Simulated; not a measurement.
A (100) slab of HfSi (Pnma (No. 62)), 18 planes, outer planes Si (top) and Si (bottom), with 18 atoms (Hf8Si10) in a surface cell of A = 19.725 Å², as cut from the bulk:

```xyz
18
Lattice="3.7752 0.0000 0.0000 0.0000 5.2250 0.0000 0.0000 0.0000 29.3140" Properties=species:S:1:pos:R:3 pbc="T T T"
Si    0.9438    4.4984    7.5000
Si    2.8314    0.7266    8.0883
Hf    2.8314    3.2716    8.9994
Hf    0.9438    0.6590   10.0204
Si    0.9438    3.3391   10.9314
Si    2.8314    1.8859   11.5198
Hf    2.8314    4.5660   12.4308
Hf    0.9438    1.9535   13.4518
Si    0.9438    4.4984   14.3628
Si    2.8314    0.7266   14.9512
Hf    2.8314    3.2716   15.8622
Hf    0.9438    0.6590   16.8832
Si    0.9438    3.3391   17.7943
Si    2.8314    1.8859   18.3826
Hf    2.8314    4.5660   19.2936
Hf    0.9438    1.9535   20.3146
Si    0.9438    4.4984   21.2257
Si    2.8314    0.7266   21.8140
```

Theory: DFT r2SCAN, scalar-relativistic, plane waves, PAW. Plane waves to 500 eV, a k mesh through Γ of 9×7×1 on the computed 18-atom cell and Gaussian smearing (0.10 eV); no spin polarisation.

The relaxed slab holds 8 formula units of HfSi and 2 further Si. Against those formula units in the bulk and the further Si in its standard state it lies 4.409 eV higher. The formation energy of HfSi from the standard states is -1.716 eV a formula unit (uncorrected, no zero-point or thermal terms).

(1) Over what range can the chemical potential of Si vary, and what is the surface energy at both ends?

(2) How does its energy depend on growth conditions?

## Answers

(1) In contact with the bulk, μ(Si) + μ(Hf) is fixed. With Δμ counted from the standard states, Δμ(Si) ≤ 0 keeps elemental Si from forming, and Δμ(Hf) ≤ 0 requires Δμ(Si) ≥ ΔH = -1.716 eV. Other compounds of Si and Hf can narrow this range. Then γ, the mean of both faces, = [4.409 eV − 2.00·Δμ(Si)]/(2A). At the Si-rich end (Δμ = 0): 4.409/(2 × 19.725) × 16.02 = 1.79 J/m². At the Si-poor end: (4.409 + 3.432)/(2 × 19.725) × 16.02 = 3.18 J/m².

(2) It carries an excess of Si, so its energy falls by 0.81 J/m² for each eV that μ(Si) rises: Si-rich conditions lower it; whether it appears depends on the other terminations.

The surface energy stays positive across the whole window, from 1.79 J/m² at the Si-rich end to 3.18 J/m² at the Si-poor end. In the starting geometry the two faces are related by inversion, so the mean should describe each of them unless relaxation breaks that symmetry. The cut passes between Hf and Si planes and leaves the zigzag Si chains, a characteristic motif of this structure type, whole and lying in the surface. The cost therefore probably comes mainly from lost Hf–Si contacts, in which Hf d and Si p states mix, rather than from broken Si–Si bonds.

The slope has a different origin: it follows from the surplus Si alone, while the strongly exothermic formation of HfSi makes the window wide. The disilicide should form before elemental Si does, and Hf-richer silicides before elemental Hf, so both end values are bounds rather than energies reached in equilibrium. A cell with a single chain repeat per face can't show whether the chains would lower their energy through a longer-period reconstruction.

Run times: 6 of the runs behind this (inputs of 2 to 18 atoms) took 3 s to 22 min of wall time each (median 2 min), on 1 to 2 threads of various AMD EPYC and Intel Xeon processors (where recorded). For example: r2SCAN single point (2 runs, 8 to 18 atoms), 47 s to 3.3 min each on 2 threads; r2SCAN cell relaxation (8 atoms), 5.9 min on 2 threads; r2SCAN relaxation (18 atoms), 22 min on 2 threads. Launch command of the longest: `dft run input.yaml --threads 2 --pin off --max-ram 5120MiB --backend cpu --events-out ev --progress --plain --runs-dir out`. This isn't a like-for-like benchmark. Some hosts were shared, and the program was a development build.
